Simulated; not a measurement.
## HfBe₂: course of a relaxation

Computed with an electronic-structure code, DFT PBE, scalar-relativistic, plane waves, PAW. Settings: 420 eV cutoff, 15×15×14 k-mesh, Gaussian smearing of 0.10 eV, no spin polarisation.

What was changed: relaxed at 60 GPa.

Spin–orbit coupling is left out, which can shift energies with elements as heavy as these.

Other phases may be more stable at this pressure.

Input:

```yaml
crystal:
  lattice:
    - [3.4671145045, 0.0, 0.0]
    - [-1.7335572523, 3.0026092387, 0.0]
    - [0.0, 0.0, 2.937250492]
  atoms:
    - { symbol: Hf, position: [0.0, 0.0, 0.0] }
    - { symbol: Be, position: [0.3333333333, 0.6666666667, 0.5] }
    - { symbol: Be, position: [0.6666666667, 0.3333333333, 0.5] }
basis:
  ecutwfc: 420
kpoints:
  mp_grid: { grid: [15, 15, 14] }
hamiltonian:
  xc: pbe
scf:
  occupations: { method: gaussian, width: 0.1 }
output:
  forces: true
  stress: true
  eigenvalues: true
relax:
  adjacent_minimum: "off"
  f_tol: 0.008
  max_steps: 50
  cell: { stress_tol: 0.08, p_target: 60.0 }
```

F is the free energy. Steps run on the plane waves of an earlier cell, but the last one, and at times one on the way, on a freshly chosen basis, so a repeated geometry can differ a little in energy. The relaxation lowers the enthalpy F + PV at the target pressure, so F itself can rise.

Steps:

```csv
step,F − F(1) (eV),largest force component (eV/Å),V (Å³/atom),P (GPa)
1,0.0000,0.000,10.193,50.74
2,0.6361,0.000,9.625,68.61
3,0.3081,0.000,9.894,59.79
4,0.3144,0.000,9.888,59.97
5,0.3147,0.000,9.888,59.97
```

Relaxed structure:

```yaml
crystal:
  lattice:
    - [3.43013, 0.00000, 0.00000]
    - [-1.71506, 2.97058, 0.00000]
    - [0.00000, 0.00000, 2.91138]
  atoms:
    - { symbol: Hf, position: [0.00000, 0.00000, 0.00000] }
    - { symbol: Be, position: [0.33333, 0.66667, 0.50000] }
    - { symbol: Be, position: [0.66667, 0.33333, 0.50000] }
```

It takes space group P6/mmm (No. 191, hexagonal). Conventional cell: a = 3.430 Å, b = 3.430 Å, c = 2.911 Å, α = 90.00°, β = 90.00°, γ = 120.00°. Hf (site symmetry 6/mmm) has 12 Be at 2.46 Å as nearest neighbours. Be (site symmetry -6m2) has 3 Be at 1.98 Å as nearest neighbours.

The run converged. The run took about 26 core-seconds.